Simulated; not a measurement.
A point defect in ZnSe

Computed with DFT PBE, scalar-relativistic, plane waves, PAW. Settings: 420 eV cutoff, 2×2×2 k-mesh, shifted by half a step, Gaussian smearing of 0.01 eV, collinear spin in charge -1 alone.

Host crystal, relaxed:

```
Zn Se
1.0
     0.00000    2.86588    2.86588
     2.86588    0.00000    2.86588
     2.86588    2.86588    0.00000
Zn Se
1 1
Cartesian
  0.0000 0.0000 0.0000
  4.2988 4.2988 4.2988
```

Supercell of 32 atoms, rows in host cell vectors: 1 -3 1; -3 1 1; 1 1 -3. Atoms relax at the host's cell, keeping the symmetry that the supercell leaves at the site. The cell is small, so energies carry finite-size errors of tenths of an eV. The host's Kohn–Sham gap is 1.15 eV. Atoms are taken from and returned to the elements' standard states. Charged cells are corrected for image charges with the computed static dielectric tensor (mean 10.8) and aligned with the host's potential at far atoms (alignment terms reach 0.44 eV; the program doubts the alignment in some charges, where it is up to 0.44 eV). No band-filling term is added, and the Fermi level counts from the host's valence band top.

The defect is an interstitial at (0.250, 0.250, 0.250) of the host cell.

| charge | E_f at the valence band top (eV) | over the neutral state (eV) | moment (μB) | largest move (Å) | atoms near the site |
| --- | --- | --- | --- | --- | --- |
| 0 | 2.01 | 0.00 | 0.00 | 0.40 | 4 Zn at 2.08 Å |
| -1 | 1.98 | -0.02 | 1.00 | 0.42 | 4 Zn at 2.06 Å |
| -2 | 2.36 | 0.35 | 0.00 | 0.46 | 4 Zn at 2.02 Å |

Among the charges computed the stable one is -1 at the valence band top, changing to -2 at 0.38 eV. In charge 0 the extra carrier would gain by moving to a band edge of the host, so it isn't bound in the gap. In charge 0, -1 the cell has partly filled bands: a level of the defect may be part filled, the carrier may sit in the host's bands, or levels may cross between the k points, so transitions that involve it are doubtful. Without the alignment that the program doubts, the level (0/-1) would lie at 0.11 eV, inside the gap, so these runs don't decide whether the defect changes charge there. Other sites of the defect weren't tried.

Problem. Which element is it? Judge by the nearest distance in charge 0 and covalent radii.
A. Pb
B. Sn
C. O
D. In
E. Na

Solution. C. The nearest neighbour is Zn at 2.08 Å, and the summed covalent radii with Zn are 2.64 Å for In, 2.88 Å for Na, 1.88 Å for O, 2.68 Å for Pb, 2.61 Å for Sn, so O fits best. Bonds can miss such sums by a tenth of an ångström or more.

Run times: 7 of the runs behind this (inputs of 2 to 33 atoms) took 9.8 s to 2.4 min of wall time each (median 39 s), on 1 to 4 threads of Intel Xeon Platinum 8488C (Sapphire Rapids) or Intel Xeon at 2.6 GHz (Ice Lake), where recorded. Of these: PBE single point (32 atoms), 12 s on 4 threads; PBE relaxation (3 runs, 33 atoms), 51 s to 2.4 min each on 4 threads. Launch command of the longest: `dft run input.yaml --threads 4 --pin off --max-ram 10240MiB --backend cpu --events-out ev --progress --plain --runs-dir out`. The times give a sense of scale, and aren't a controlled comparison. Some machines were shared, so the times are rough. The program was a development build.
